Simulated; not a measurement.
# Migration of N in C

Computed with an electronic-structure code, DFT PBE+D3(BJ), scalar-relativistic, plane waves, PAW. (420 eV cutoff, 4×4×4 k-mesh, Gaussian smearing of 0.10 eV, no spin polarisation)

Host crystal, relaxed:

```yaml
crystal:
  lattice:
    - [2.46474, 0.00000, 0.00000]
    - [-1.23237, 2.13453, 0.00000]
    - [0.00000, 0.00000, 3.56743]
  atoms:
    - { symbol: C, position: [0.33333, 0.66667, 0.00000] }
    - { symbol: C, position: [0.66667, 0.33333, 0.00000] }
```

In a supercell of 32 host sites, N trades places with a neighbouring C vacancy, moving 1.66 Å between the relaxed ends. Climbing-image nudged elastic band at fixed cell with images 0 (start) to 6 (end), the path measured over all atoms, converged to 0.05 eV/Å; the order of the saddle wasn't checked, and the small cell leaves errors of about a tenth of an eV.

Supercell rows in host cell vectors: 0 0 2; 2 3 1; -2 1 1. N was set at (0.333, 0.667, 0.000) of the host cell.

At the relaxed start N has 2 C at 1.34 Å.

A cell with an odd number of electrons and no spin polarisation is a metal by construction and may be lower with spin.

Task: What barrier does the band give, and what surrounds the atom at the top?

Result: 4.39 eV at image 3, where N has 4 C at 1.82 Å, 4 C at 2.59 Å.

Run time: a run of the PBE+D3(BJ) path search behind this (31 atoms in its input) took 9.1 min of wall time on 4 threads of AMD EPYC 9R45 (Zen 5), with a peak memory of 4.2 GiB. The command was `dft run input.yaml --threads 4 --pin off --max-ram 8192MiB --backend cpu --events-out ev --progress --plain --runs-dir out`. The machine was shared, so the time is rough. The program was a development build.
